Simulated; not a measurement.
A crystal relaxed with r2SCAN has space group P-6m2 (No. 187) and a = 3.839 Å, c = 3.919 Å.

```json
{"atom": "Y", "site": "1a", "x": "0.0000", "y": "0.0000", "z": "0.0000"}
{"atom": "Xx", "site": "1c", "x": "0.3333", "y": "0.6667", "z": "0.0000"}
{"atom": "Se", "site": "1f", "x": "0.6667", "y": "0.3333", "z": "0.5000"}
```

The r2SCAN gap is indirect, 2.07 eV (A to Γ), below the direct gap of 2.35 eV at A. HSE06 gives an indirect gap of 2.31 eV, from A to Γ; the least direct gap is 2.74 eV at A. PBE gives an indirect gap of 1.56 eV, from A to Γ; the least direct gap is 1.92 eV at A. Meshes: r2SCAN 12×12×6, HSE06 6×6×4, PBE 12×12×6. r2SCAN's ε∞ is 7.8 along all three axes, to this precision.

Task: Which element is Xx?
A. Na
B. K
C. H
D. Cl

Result: C. Xx is H: a 3-atom cell of YHSe (P-6m2) from a materials database. Y has 3 H at 2.22 Å and 6 Se at 2.96 Å; H has 3 Y at 2.22 Å and 6 Se at 2.96 Å; Se has 6 Y at 2.96 Å and 6 H at 2.96 Å.

Calculated for a static, non-magnetic cell.

The runs are scalar-relativistic, without spin-orbit coupling.

The meshes of the hybrids are coarse, so their gaps aren't converged to the digits shown.

Time and hardware: 8 timed runs behind this (inputs of 3 atoms) took 6.7 s to 3.1 min of wall time each (median 32 s), on 2 threads of Arm Neoverse N1. Among them: PBE band structure, 9.2 s; r2SCAN single point, 18 s; r2SCAN relaxation, 46 s; HSE06 single point, 99 s. Each time covers all that its run computed. The hosts were shared with other jobs. The program was a development build.
